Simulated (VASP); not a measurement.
Here is a VASP 6.6.1 calculation.

INCAR

```
SYSTEM = V2Si
PREC = Accurate ; ENCUT = 600
EDIFF = 1E-6 ; ISMEAR = 0
SIGMA = 0.1 ; LREAL = .FALSE.
LASPH = .TRUE. ; NELM = 100
ALGO = Normal ; ISIF = 3
LWAVE = .FALSE. ; LCHARG = .FALSE.
GGA = PE ; IBRION = 2
NSW = 80 ; EDIFFG = -0.05
```

File KPOINTS:

```
regular mesh
0
G
  9 9 4
  0 0 0
```

The input POSCAR:

```
V2Si
1.0
    3.2052897751      0.0000000000      0.0000000000
   -1.6026448876      2.7758623717      0.0000000000
    0.0000000000      0.0000000000      5.0964537391
V Si
2 1
Direct
    0.6666666667      0.3333333333      0.7504118684
    0.3333333333      0.6666666667      0.2495881316
    0.0000000000      0.0000000000      0.0000000000
```

Potentials or basis: VASP PAW PBE potentials, release 64 (V_sv, Si).

Launch:

```sh
$ cat potpaw_PBE.64/V_sv/POTCAR potpaw_PBE.64/Si/POTCAR > POTCAR
$ mpirun -np 1 vasp_std > vasp.out
```

Task: What does it give for the space group after relaxing (to 0.05 Å)?

Result: P-3m1 (No. 164).

Task: What does it give for the relaxed cell?

Result: a = 2.900 Å, b = 2.900 Å, c = 5.758 Å, α = 90.00°, β = 90.00°, γ = 120.00°.

Task: Predict the band gap on the k mesh.

Result: None (metal or under the smearing width).

Step by step:
```csv
step,energy change (eV),largest force (eV/Å),pressure (GPa),volume (Å³)
1,0.0000,3.4005,12.16,45.35
2,-0.4352,0.7964,-16.31,53.28
3,-0.5372,1.4349,-9.90,50.56
4,-1.0703,1.0496,-6.77,46.73
5,-1.2077,0.6087,1.40,43.11
6,-1.2347,0.2920,-2.33,44.43
7,-1.2394,0.0937,-1.55,44.08
8,-1.2392,0.0183,-1.17,43.96
9,-1.3037,0.1059,1.54,42.93
10,-1.3575,0.5285,7.88,40.94
11,-1.3857,0.5521,6.94,41.05
12,-1.4601,0.7118,4.49,41.35
13,-1.5468,0.5823,0.89,41.80
14,-1.5539,0.4418,-0.39,41.93
15,-1.5545,0.4993,0.07,41.88
16,-1.5548,0.4854,-0.06,41.89
17,-1.5620,0.3609,0.03,41.90
18,-1.5715,0.0047,0.20,41.93
```

Caveat: the relaxation stopped at a loose force limit of 0.05 eV/Å, so its end isn't a converged minimum.

The PBE cell relaxation behind this (3 atoms in its input) took 3.8 min of wall time on one MPI rank of Intel Xeon 6975P-C (Granite Rapids). The host was shared with other jobs.
